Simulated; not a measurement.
Input, command and steps of a relaxation.

```yaml
crystal:
  lattice:
    - [-1.5562743563, 1.5562743563, 3.8263205196]
    - [1.5562743563, -1.5562743563, 3.8263205196]
    - [1.5562743563, 1.5562743563, -3.8263205196]
  atoms:
    - { symbol: Si, position: [0.3342304915, 0.3342304915, 0.0] }
    - { symbol: Si, position: [0.6657695085, 0.6657695085, 0.0] }
    - { symbol: Mo, position: [0.0, 0.0, 0.0] }
basis:
  ecutwfc: 420
kpoints:
  mp_grid: { grid: [18, 18, 18] }
hamiltonian:
  xc: pbe
scf:
  occupations: { method: gaussian, width: 0.1 }
output:
  forces: true
  stress: true
  eigenvalues: true
relax:
  adjacent_minimum: "off"
  f_tol: 0.01
  max_steps: 30
  cell: { stress_tol: 0.1, fix: [volume] }
```

```bash
dft run input.yaml --threads 1 --pin off --max-ram 2560MiB --backend cpu --events-out ev --progress --plain --runs-dir out
```

Method: DFT PBE, scalar-relativistic, plane waves, PAW.

The volume is held at 0.91 times that of the relaxed cell.

Of 4 frames 3 are shown, positions in Å and forces in eV/Å; the SCF threshold varies from step to step. Steps run on the plane waves of an earlier cell, with a Pulay correction in the pressure. The basis is chosen afresh for the last frame, the zero of the energies, and at times for earlier ones too; energy and pressure step there, also at an unchanged geometry.

```xyz
3
Lattice="-1.5563 1.5563 3.8263 1.5563 -1.5563 3.8263 1.5563 1.5563 -3.8263" Properties=species:S:1:pos:R:3:forces:R:3 pbc="T T T" step=1 free_energy_over_end_meV_per_atom=0.16 pressure_GPa=23.84
Si    0.0000    0.0000    2.5577    0.0000    0.0000   -0.0828
Si    0.0000    0.0000    5.0949    0.0000    0.0000    0.0828
Mo    0.0000    0.0000    0.0000    0.0000    0.0000    0.0000
3
Lattice="-1.5548 1.5548 3.8335 1.5548 -1.5548 3.8335 1.5548 1.5548 -3.8335" Properties=species:S:1:pos:R:3:forces:R:3 pbc="T T T" step=2 free_energy_over_end_meV_per_atom=0.01 pressure_GPa=23.72
Si    0.0000    0.0000    2.5601    0.0000    0.0000   -0.0256
Si    0.0000    0.0000    5.1070    0.0000    0.0000    0.0256
Mo    0.0000    0.0000    0.0000    0.0000    0.0000    0.0000
3
Lattice="-1.5550 1.5550 3.8327 1.5550 -1.5550 3.8327 1.5550 1.5550 -3.8327" Properties=species:S:1:pos:R:3:forces:R:3 pbc="T T T" step=4 free_energy_over_end_meV_per_atom=0.00 pressure_GPa=23.71
Si    0.0000    0.0000    2.5589    0.0000    0.0000   -0.0080
Si    0.0000    0.0000    5.1066    0.0000    0.0000    0.0080
Mo    0.0000    0.0000    0.0000    0.0000    0.0000    0.0000
```

Time: 51 s on 1 thread of Arm Neoverse V2, on a shared host, peak memory 0.53 GiB.